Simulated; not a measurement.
All numbers below come from DFT PBE, scalar-relativistic, plane waves, PAW. Settings: cutoff 420 eV, Γ-centred meshes spaced at most about 0.3 Å⁻¹, and about 0.25 Å⁻¹ or finer for metals (2π included), Gaussian smearing. No spin polarisation.

All energies are static (0 K, no zero-point motion).

Compare these two cells of Sc2Al, each relaxed at this level.

A.

```
Sc Al
1.0
     4.78873    0.00000    0.00000
    -2.39436    4.14716    0.00000
     0.00000    0.00000    3.22973
Sc Al
2 1
Direct
  0.66667 0.33333 0.70919
  0.33333 0.66667 0.29081
  0.00000 0.00000 0.00000
```

B.

```
Sc Al
1.0
     4.89866    0.00000    0.00000
    -2.44933    4.24236    0.00000
     0.00000    0.00000    6.15976
Sc Al
4 2
Direct
  0.00000 0.00000 0.00000
  0.00000 0.00000 0.50000
  0.33333 0.66667 0.75000
  0.66667 0.33333 0.25000
  0.33333 0.66667 0.25000
  0.66667 0.33333 0.75000
```

Question: Which is lower in energy, and by how much?

Answer: B is lower, by 130 meV/atom. A has Sc and Al ordered on bcc sites, space group P-3m1 (No. 164), 21.4 Å³/atom and no gap on its mesh; B has the Ni2In type, space group P6_3/mmc (No. 194), 21.3 Å³/atom and no gap. Counting all near atoms (those within 1.25 times the shortest distance at each site; a plus sign parts nearer from farther groups; a slash parts the counts of unlike sites), A has Sc 14, Al 6+2+6 and B has Sc 11/14, Al 11. In A, Sc is surrounded by 3 Al at 2.92 Å, 8 Sc at 3.08–3.34 Å and 3 Al at 3.59 Å; around Al lie 6 Sc at 2.92 Å, 2 Al at 3.23 Å and 6 Sc at 3.59 Å. In B, Sc on a site of symmetry -3m is surrounded by 8 Sc at 3.08–3.22 Å and 6 Al at 3.22 Å; Sc on a site of symmetry -6m2 is surrounded by 3 Al at 2.83 Å, 2 Al at 3.08 Å and 6 Sc at 3.22 Å; Al has 3 Sc at 2.83 Å and 8 Sc at 3.08–3.22 Å. Origin: A, invented; B, reached from a Materials Project cell.

Cells relaxed within their symmetry can be saddle points.
